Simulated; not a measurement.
## Band transport in WN₂

The calculation used DFT PBEsol, scalar-relativistic, plane waves, PAW. Cutoff 420 eV, 12×12×12 k-points (Γ-centred), Gaussian smearing of 0.01 eV. No spin polarisation.

Equilibrium structure at this level:
```
CELL_PARAMETERS angstrom
1.49583 0.86362 5.15195
-1.49583 0.86362 5.15195
0.00000 -1.72723 5.15195
ATOMIC_POSITIONS crystal
W 0.00000 0.00000 0.00000
N 0.26622 0.26622 0.26622
N 0.73378 0.73378 0.73378
```

Spin–orbit coupling is left out, which matters for heavy elements.

Constant relaxation time and rigid bands. The levels are interpolated over the whole zone and filled by a Fermi function at the stated temperature, with the chemical potential set by the electron count. The Kohn–Sham gap on the mesh is 0.22 eV and isn't corrected.

Task: Give the Seebeck coefficient (μV/K; xx, yy, zz) and the conductivity masses (m_e; principal values, sorted) at 900 K against doping (cm⁻³).

Result:
```csv
doping,S,m*
n 1e18,-116 -116 397,both carriers
n 1e19,-118 -118 401,both carriers
n 1e20,-126 -126 444,both carriers
n 1e21,-55 -55 -324,0.27 0.27 140.79
p 1e18,-115 -115 396,both carriers
p 1e19,-112 -112 392,both carriers
p 1e20,-63 -63 352,both carriers
p 1e21,194 194 199,0.94 0.94 2.08
```

Cost: 1 run of about 12 core-minutes, on Intel Xeon Platinum 8488C (Sapphire Rapids) (shared hosts).